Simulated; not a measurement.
From the elastic tensor of ZnPt at 6 GPa (stress–strain coefficients) to moduli and sound speeds

Computed with DFT PBEsol, scalar-relativistic, plane waves, PAW. Cutoff 420 eV, 14×14×12 k-points (Γ-centred), Fermi-Dirac smearing of 0.15 eV. No spin polarisation.

It takes space group P4/mmm (No. 123, tetragonal). The conventional cell has a = 2.811 Å, b = 2.811 Å, c = 3.439 Å, α = 90.00°, β = 90.00°, γ = 90.00°. Around Zn (site symmetry 4/mmm) lie 8 Pt at 2.63 Å and 4 Zn at 2.81 Å. Pt (site symmetry 4/mmm) has 8 Zn at 2.63 Å and 4 Pt at 2.81 Å as nearest neighbours.

In a metal, frequencies and elastic constants depend on the k mesh and the smearing, soft modes and shear constants most. Spin–orbit coupling is left out, which can shift energies with elements as heavy as these. Other phases may be more stable at this pressure.

Relaxed-ion constants (GPa, on the Cartesian axes of the calculation):
C11 = 381.9, C12 = 131.3, C13 = 201.2, C22 = 381.9, C23 = 201.2, C33 = 272.1, C44 = 103.3, C55 = 103.3, C66 = 69.7 GPa; the others vanish.

Density 15.924 g/cm³; 2 atoms in 27.16 Å³.

The values that follow are for a polycrystal of randomly turned grains, by Hill's mean where one number stands.

```
Bulk modulus, Voigt / Reuss / Hill          : 233.7 / 232.3 / 233.0 GPa
Shear modulus, Voigt / Reuss / Hill         : 88.7 / 76.2 / 82.5 GPa
Young's modulus                             : 221 GPa
Poisson ratio                               : 0.342
Pugh ratio B/G                              : 2.82
Universal anisotropy index                  : 0.83
Longitudinal and transverse sound speeds    : 4641 and 2276 m/s
Debye temperature from the mean sound speed : 319 K
```

Cost: 1 run of about 2.6 core-minutes, on Arm Neoverse V2 (shared hosts).